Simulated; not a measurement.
SnBi2Te4 (R-3m) at 2 levels of theory

One geometry, relaxed with PBE; plane waves with PAW potentials, scalar-relativistic. No spin polarisation. Gaps are the least over mesh and band path; pressure is positive in compression.

Space group R-3m:H (No. 166). a = 4.467 Å, b = 4.467 Å, c = 43.308 Å, α = 90.00°, β = 90.00°, γ = 120.00°
| atom | site | symmetry | x | y | z |
| --- | --- | --- | --- | --- | --- |
| Sn | 3a | -3m | 0.0000 | 0.0000 | 0.0000 |
| Bi | 6c | 3m | 0.6667 | 0.3333 | 0.9090 |
| Te | 6c | 3m | 0.0000 | 0.0000 | 0.8697 |
| Te | 6c | 3m | 0.0000 | 0.0000 | 0.7100 |

```tsv
level	cutoff (eV)	k mesh	gap (eV)	pressure (GPa)
PBE	420	12×12×12	0.55	0.0
```

Task: What comes out on the same cell with LDA?

Result:
```tsv
level	cutoff (eV)	k mesh	gap (eV)	pressure (GPa)
LDA	420	12×12×12	0.47	-3.3
```

Spin-orbit coupling matters for the bands of heavy elements and is left out. The cell holds layers, chains or molecules and no dispersion correction was added, so their binding is poorly described.

It was relaxed from a Materials Project cell.

Wall time of the runs with 7 atoms in the input, where recorded: PBE single point, 7.6 min; PBE cell relaxation, 7.6 min; LDA single point, 7.8 min. They ran on one thread of Intel Xeon 6975P-C (Granite Rapids). The times give a sense of scale, and aren't a controlled comparison. The hosts were shared with other jobs. The program was a development build.
